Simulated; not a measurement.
A plane-wave DFT run (scalar-relativistic PAW potentials unless the input names others): input and command.

```yaml
crystal:
  lattice:
    - [3.1429869705, -3.2198548657, 0.0]
    - [3.1429869705, 3.2198548657, 0.0]
    - [0.0, 0.0, 3.01452656]
  atoms:
    - { symbol: Al, position: [0.5, 0.5, 0.5] }
    - { symbol: Sb, position: [0.0, 0.0, 0.0] }
    - { symbol: O, position: [0.6883479528, 0.6883479528, 0.0] }
    - { symbol: O, position: [0.7965777931, 0.2034222069, 0.5] }
    - { symbol: O, position: [0.2034222069, 0.7965777931, 0.5] }
    - { symbol: O, position: [0.3116520472, 0.3116520472, 0.0] }
basis:
  ecutwfc: 420
kpoints:
  mp_grid: { grid: [6, 6, 10] }
hamiltonian:
  xc: pbe
scf:
  occupations: { method: gaussian, width: 0.02 }
  eigensolver: { kind: davidson }
output:
  forces: true
  eigenvalues: true
  stress: true
```

```bash
dft run input.yaml --threads 1 --pin off --max-ram 2560MiB --backend cpu --events-out ev --progress --plain --runs-dir out
```

Abridged log:
```
Basis set: ecut = 420 eV, 1187 PW (Γ), exchange–correlation on 64×64×48 points (8 copies of the dense FFT grid, shifted against one another)
Bands: 27, of which v1, the nominal top of the filled ones, is band 21 counted from 1 (20 counted from 0)
Symmetry: 8 space group operations
k-points: 78 of 360
SCF iter   1: F=—  HF=-9293.948806 eV  |F-HF|=—  |Δ(HF+E_count)|=         —  Δρ=2.98e-3  dr2=7.42e-3  ethr=1.77e-3  ⟨swp⟩=10.4  Hψ=9690  notcnv=0
SCF iter   2: F=—  HF=-9293.948853 eV  |F-HF|=—  |Δ(HF+E_count)|=   4.64e-5  Δρ=1.26e-3  dr2=1.56e-3  ethr=1.77e-5  ⟨swp⟩=5.8  Hψ=6060  notcnv=0  defer=79
SCF iter   3: F=—  HF=-9293.948786 eV  |F-HF|=—  |Δ(HF+E_count)|=   6.70e-5  Δρ=2.67e-4  dr2=5.27e-5  ethr=1.27e-7  ⟨swp⟩=3.0  Hψ=8670  notcnv=0
automatic band count: iteration 3 solves 25 bands in place of 27: the levels show a gap, and the empty bands left out lie too high to hold charge; the band table lists the bands solved (type scf.n_extra_bands for more)
SCF iter   4: F=—  HF=-9293.948797 eV  |F-HF|=—  |Δ(HF+E_count)|=   1.09e-5  Δρ=5.82e-5  dr2=1.68e-6  ethr=1.25e-7  ⟨swp⟩=3.0  Hψ=4056  notcnv=0
SCF iter   5: F=—  HF=-9293.948798 eV  |F-HF|=—  |Δ(HF+E_count)|=   9.95e-7  Δρ=2.02e-5  dr2=1.68e-7  ethr=3.99e-9  ⟨swp⟩=3.9  Hψ=5348  notcnv=0
SCF iter   6: F=-9293.948798 eV  HF=-9293.948798 eV  |F-HF|=3.35e-9  |Δ(HF+E_count)|=   4.17e-8  Δρ=3.94e-6  dr2=8.08e-9  ethr=4.00e-10  ⟨swp⟩=3.0  Hψ=4447  notcnv=0
SCF 1 converged in 6 iterations: F = -9293.948798 eV  dr2 = 8.08e-9
  Residual-converged pass: ⟨swp⟩=3.0  Hψ=4369  notcnv=0  max |occ|·‖R‖ = 6.6e-6 eV (tolerance 6.7e-6 eV) dr2=7.83e-9  dr2_onsite=2.66e-10  max |Δocc| = 0.0e0
SCF converged after 6 iterations
Free energy (F): -9293.948798 eV
Harris-Foulkes:  -9293.948798 eV  (|F-HF|=3.35e-9)
Internal energy: -9293.948798 eV  (E = F + TS)
E sigma→0 (E₀):  -9293.948798 eV
Fermi energy:    10.400358 eV
--- Forces (eV/Å), atoms counted from 1 ---
  atom   1  Al     0.00000000     0.00000000     0.00000000
  atom   2  Sb     0.00000000     0.00000000     0.00000000
  atom   3  O      0.00603489     0.00000000     0.00000000
  atom   4  O      0.00000000     0.00494299     0.00000000
  atom   5  O      0.00000000    -0.00494299     0.00000000
  atom   6  O     -0.00603489     0.00000000     0.00000000
--- Stress (GPa, compression-positive) ---
        7.518500       0.000000       0.000000
        0.000000       8.258466       0.000000
        0.000000       0.000000       9.520199
  P = ⅓ Tr σ = 8.4324 GPa (84.324 kbar)
```

Apart from outputs, empty bands and the relaxation, which only the reference makes, the input differs from a reference run on usual settings in scf.eigensolver.kind: not typed → "davidson". The reference, at the same geometry, ended its own course with pressure 8.43 GPa, largest force 0.006 eV/Å, gap on the mesh 1.95 eV. This run converged in 6 SCF iterations with an energy at zero smearing within 0.01 meV/atom of the reference's, pressure 8.43 GPa, largest force 0.006 eV/Å, gap on the mesh 1.95 eV.

It took 10 s on 1 thread of Arm Neoverse V2, with other jobs on the host, peak memory 0.36 GiB.